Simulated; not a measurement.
The geometry is COD entry 9009033, unchecked; take it as a test cell.

Ga$_{2}$Pt: DFT, PBE, PAW with the program's default frozen-core files, scalar-relativistic.

```yaml
crystal:
  lattice:
    - [0.0, 2.9555, 2.9555]
    - [2.9555, 0.0, 2.9555]
    - [2.9555, 2.9555, 0.0]
  atoms:
    - { symbol: Ga, position: [0.25, 0.25, 0.25] }
    - { symbol: Ga, position: [0.75, 0.75, 0.75] }
    - { symbol: Pt, position: [0.0, 0.0, 0.0] }
kpoints:
  mp_grid: { grid: [12, 12, 12] }
  band_path:
    path:
      - [0.0, 0.0, 0.0]
      - [0.5, 0.0, 0.5]
      - [0.625, 0.25, 0.625]
      - [0.375, 0.375, 0.75]
      - [0.0, 0.0, 0.0]
      - [0.5, 0.5, 0.5]
      - [0.5, 0.25, 0.75]
      - [0.5, 0.0, 0.5]
    npoints: 8
scf:
  occupations: { method: fermi_dirac, width: 0.05 }
hamiltonian:
  xc: pbe
  pseudopotentials: { kind: paw }
output:
  forces: true
  stress: true
  eigenvalues: true
  efg: { contact_densities: true }
  populations: true
  bader: true
  dos: { projected: true, de: 0.2, e_range: [-14, 8] }
```

Output:

```
Pt: output.efg is read without spin–orbit coupling, which moves field gradients at and beside such atoms by some per cent and up to a factor of two; PAW files take it under magnetization.noncollinear and magnetization.spin_orbit
Engine: dft
Pseudopotentials: kind: paw
Pseudopotential: Ga, paw, valence charge 13, recommended cutoff 420 eV (normal)
Pseudopotential: Pt, paw, valence charge 18, recommended cutoff 420 eV (normal)
Functional definition: PBE
  parameter kappa = 0.804
  parameter beta = 0.06672455060314922
  exchange = pbe_x(kappa = kappa, mu = beta*pi^2/3)
  correlation = pbe_c(beta = beta)
Crystal: 3 atoms, lattice volume = 51.632 Å³
Basis set: ecut = 420 eV, 965 PW (Γ), exchange–correlation on 60×60×60 points (8 copies of the dense FFT grid, shifted against one another)
Bands: 27, of which v1, the nominal top of the filled ones, is band 22 counted from 1 (21 counted from 0)
Symmetry: 48 space group operations
Space group: Fm-3m (ITA 225), of the structure as read, at distance tolerance 3.7e-5 Å
k-points: 72 of 1728
Non-local potential: Ga, projectors of the file, l = 0: 2, l = 1: 2, l = 2: 3, l = 3: 1
Non-local potential: Pt, projectors of the file, l = 0: 3, l = 1: 2, l = 2: 2, l = 3: 1
PAW form: soft (Blöchl's): semilocal exchange-correlation on the pseudo side does not see the compensation charge
PAW one-centre angular grid: Ga, 590 points (default); XC on 64 Gauss nodes
PAW one-centre angular grid: Pt, 590 points (default); XC on 64 Gauss nodes
Initial density: superposition of atomic densities (neutral atoms: chi_scale 0, normalization atom), corrected by the library's trained network
Initial wavefunctions: pseudopotential atomic-orbital guess
Functional: x = pbe(κ = 0.804, μ = 0.2195149727645171), c = pbe(β = 0.06672455060314922)
SCF iter   1: F=—  HF=-20090.728294 eV  |F-HF|=—  |Δ(HF+E_count)|=         —  Δρ=1.25e-3  dr2=4.11e-4  ethr=1.77e-3  ⟨swp⟩=5.9  Hψ=7649  notcnv=0
preconditioner: auto → LDOS  [metal: Δε(μ)=0.084 eV  Ē_g=14.898 eV  σ=0.050 eV  W_gap=0.39  n_scr=14 (ndim 8)  ℏωp=31.0 eV  f_vac=0.036  D(μ)=0.97/eV (n_scr^D=8)  β→1.0]
SCF iter   2: F=—  HF=-20090.729422 eV  |F-HF|=—  |Δ(HF+E_count)|=   1.13e-3  Δρ=6.76e-4  dr2=2.60e-4  ethr=9.34e-7  ⟨swp⟩=3.0  Hψ=4473  notcnv=0
SCF iter   3: F=—  HF=-20090.729351 eV  |F-HF|=—  |Δ(HF+E_count)|=   7.08e-5  Δρ=1.64e-4  dr2=8.18e-6  ethr=5.91e-7  ⟨swp⟩=2.0  Hψ=3201  notcnv=0
SCF iter   4: F=—  HF=-20090.729346 eV  |F-HF|=—  |Δ(HF+E_count)|=   5.01e-6  Δρ=6.01e-5  dr2=1.11e-6  ethr=1.86e-8  ⟨swp⟩=2.0  Hψ=3205  notcnv=0
iter 5 did not close the SCF: its close was put off for the readings that it lacked (scf_convergence_deferred on its scf_iter line)
SCF iter   5: F=-20090.729345 eV  HF=-20090.729345 eV  |F-HF|=2.34e-9  |Δ(HF+E_count)|=   4.91e-7  Δρ=1.22e-5  dr2=7.93e-8  ethr=2.53e-9  ⟨swp⟩=2.0  Hψ=3201  notcnv=0
SCF iter   6: F=-20090.729345 eV  HF=-20090.729345 eV  |F-HF|=2.65e-9  |Δ(HF+E_count)|=   2.84e-8  Δρ=2.70e-6  dr2=3.86e-9  ethr=1.80e-10  ⟨swp⟩=3.2  Hψ=6693  notcnv=0
SCF 1 converged in 6 iterations: F = -20090.729345 eV  dr2 = 3.86e-9
  greatest PAW one-centre occupation: 1.000 electrons in one spin orbital (limit 2), on the Pt atom at site 2 (counted from 0), in its partial waves of l = 0
NSCF: frozen V_eff on 57 k-points
SCF converged after 6 iterations
Free energy (F): -20090.729345 eV
Harris-Foulkes:  -20090.729345 eV  (|F-HF|=2.65e-9)
Internal energy: -20090.720892 eV  (E = F + TS)
E sigma→0 (E₀):  -20090.725118 eV
Entropy (-TS):   -0.008454 eV (-2.818 meV/atom)
Fermi energy:    13.879416 eV
--- Per-component energies (eV) ---
  E_band       = -273.038124
  E_kinetic    = 872.887462
  E_local      = -5575.720431  (includes V_loc(G=0)·N_el)
  E_nonlocal   = 1048.660010
  E_hartree    = 2458.269466
  E_xc         = -401.746216
  E_vxc        = -421.301211  (∫ρ·V_xc dr)
  E_paw        = -13433.194513  (= ΣΔE_a)
  E_vpaw       = -1114.102950  (= ΣTr[D̂ρ^β])
  E_aug_tail   = 0.000013  (compensation charges beyond the density's cutoff)
  E_ewald      = -5059.876682
  E_smearing   = -0.008454  (= −TS)
  E_closure    = 0.000000  (closes the sum)
  Σ components = -20090.729345   (vs F -20090.729345, Δ=0.00e0)
--- Forces (eV/Å), atoms counted from 1 ---
  atom   1  Ga     0.00000000    -0.00000000     0.00000000
  atom   2  Ga    -0.00000000    -0.00000000    -0.00000000
  atom   3  Pt    -0.00000000     0.00000000    -0.00000000
  max |Σ_I F_I| component: 3.24e-17 eV/Å
--- Stress (GPa, compression-positive) ---
        6.237549       0.000000       0.000000
        0.000000       6.237549      -0.000000
        0.000000       0.000000       6.237549
  P = ⅓ Tr σ = 6.2375 GPa (62.375 kbar)
--- PAW observables at the nuclei: V_zz in 10²¹ V/m², potentials from the cell's mean, atoms counted from 1 ---
  atom   1  Ga V_zz =    +0.000000   η = 0.0000   by run symmetry: forbidden
            electrostatic potential = -4138.271176 V   contact ρ = 187417.796717 e/Å³
  atom   2  Ga V_zz =    +0.000000   η = 0.0000   by run symmetry: forbidden
            electrostatic potential = -4138.271176 V   contact ρ = 187417.796717 e/Å³
  atom   3  Pt V_zz =    -0.000000   η = 0.0000   by run symmetry: forbidden
            electrostatic potential = -16117.114917 V   contact ρ = 12084688.099242 e/Å³
--- Band table (eV; the first three rows and the last of 72) ---
  k-point 0: bands = ["-84.8959", "-39.1477", "-39.1477", "-39.1477", "-1.1933", "-1.1933", "-1.0871", "-1.0871", "-1.0871", "-0.9158", "-0.9158", "-0.9158", "-0.7773", "-0.7773", "2.7132", "8.8034", "8.8034", "8.8034", "10.5211", "10.5211", "14.0064", "19.0812", "19.0812", "19.0812", "19.0822", "19.0822", "19.0822"]
  k-point 1: bands = ["-84.8959", "-39.1479", "-39.1478", "-39.1478", "-1.1861", "-1.1861", "-1.0893", "-1.0842", "-1.0842", "-0.9185", "-0.9185", "-0.9156", "-0.7848", "-0.7848", "2.8118", "8.6676", "8.8450", "8.8450", "10.5007", "10.5007", "14.1541", "17.2901", "18.2349", "18.2349", "19.6779", "19.6779", "19.7264"]
  k-point 2: bands = ["-84.8959", "-39.1484", "-39.1478", "-39.1478", "-1.1651", "-1.1651", "-1.0925", "-1.0758", "-1.0758", "-0.9264", "-0.9264", "-0.9180", "-0.8065", "-0.8065", "3.1032", "8.3270", "8.9567", "8.9567", "10.4565", "10.4565", "14.1881", "15.8915", "17.3771", "17.3771", "19.2324", "19.6437", "19.6437"]
  k-point 71: bands = ["-84.8958", "-39.1496", "-39.1496", "-39.1488", "-1.0959", "-1.0958", "-1.0958", "-1.0529", "-0.9919", "-0.9919", "-0.9744", "-0.9273", "-0.8874", "-0.8874", "6.9943", "6.9943", "8.4756", "8.8340", "10.3276", "10.8103", "11.0027", "11.0027", "12.9215", "18.7879", "18.7879", "21.1092", "21.2870"]
--- Löwdin populations: 3 sites ---
  site symbol       q [e]
     0     Ga     13.1367
     1     Ga     13.1367
     2     Pt     17.6032
  spilling = 0.002806 (of n_electrons = 44.000000)
--- Bader charges: 3 sites ---
  site symbol  charge [e]  shift [e]
     0     Ga      0.6644     0.0003
     1     Ga      0.6644     0.0003
     2     Pt     -1.3288     0.0006
  estimated error of the sums over rays = 4.5e-4 e
```

populations.tsv:

```
# site	symbol	l	j	q
# orbitals = lowdin
# n_electrons = 44.000000
# spilling = 0.002806
0	Ga	0_4S	-	1.148477
0	Ga	1_4P	-	1.998959
0	Ga	2_3D	-	9.989239
1	Ga	0_4S	-	1.148477
1	Ga	1_4P	-	1.998959
1	Ga	2_3D	-	9.989239
2	Pt	0_5S	-	1.932334
2	Pt	0_6S	-	0.715897
2	Pt	1_5P	-	5.979203
2	Pt	2_5D	-	8.975731
```

bader_charges.tsv:

```
# site	symbol	x_ang	y_ang	z_ang	partial_charge_e	electrons	volume_ang3	relative_density_drop	shared_charge_e	partial_wave_shift_e
# quadrature_error_electrons = 4.5e-4
0	Ga	1.4777	1.4777	1.4777	0.66440	30.33560	14.11	-	0.66440	0.00029
1	Ga	4.4332	4.4332	4.4332	0.66440	30.33560	14.11	-	0.66440	0.00029
2	Pt	0.0000	0.0000	0.0000	-1.32879	79.32879	23.42	-	-1.32879	0.00058
```

Timing: the run behind this (3 atoms in its input) took 29 s of wall time on one thread (processor not recorded). The program was a development build.
